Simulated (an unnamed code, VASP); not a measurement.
## Two plane-wave programs on Hf

```
CELL_PARAMETERS angstrom
0.00000 2.24326 2.24326
2.24326 0.00000 2.24326
2.24326 2.24326 0.00000
ATOMIC_POSITIONS crystal
Hf 0.00000 0.00000 0.00000
```

Alike in both runs: functional PBE; k mesh 16 × 16 × 16; occupations gaussian, width 0.1 eV; no spin polarisation.

The unnamed code relaxed the structure, and its values are those at the end. VASP's run is a single point on that final structure, the one shown.

|  | VASP | unnamed code |
| --- | --- | --- |
| version | VASP 6.6.1 | unnamed code |
| potentials or method | VASP PAW PBE potentials, release 64 (Hf_pv) | scalar-relativistic, plane waves, PAW |
| plane-wave cutoff (eV) | 520 | 420 |
| valence electrons in the cell | 10 | 26 |

|  | VASP | unnamed code | unnamed code less VASP |
| --- | --- | --- | --- |
| gap on the k mesh at the Fermi level (eV) | none | none | - |
| pressure (GPa) | -0.5 | -0.1 | +0.45 |

A gap of «none» marks a metal or a gap that the smearing closes. The functional is the same, so the differences come from potentials, cutoffs and numerics. The two sets of potentials don't hold the same shells in valence.

Spin-orbit coupling is left out, which matters for the levels of Hf.

Run times:

|  | unnamed code | VASP |
| --- | --- | --- |
| wall time | 7 s | not given |
| run on | 1 thread | 1 core |
| processor | Intel Xeon 6975P-C (Granite Rapids) | Intel Xeon Platinum 8559C (Emerald Rapids) |
| launch command | `dft run input.yaml --threads 1 --pin off --max-ram 2560MiB --backend cpu --events-out ev --progress --plain --runs-dir out` | `mpirun -np 1 vasp_std > vasp.out` |

Each run was timed once on a shared host, so it is rough. The unnamed code's time covers its whole relaxation, of 4 steps. The unnamed code was a development build.
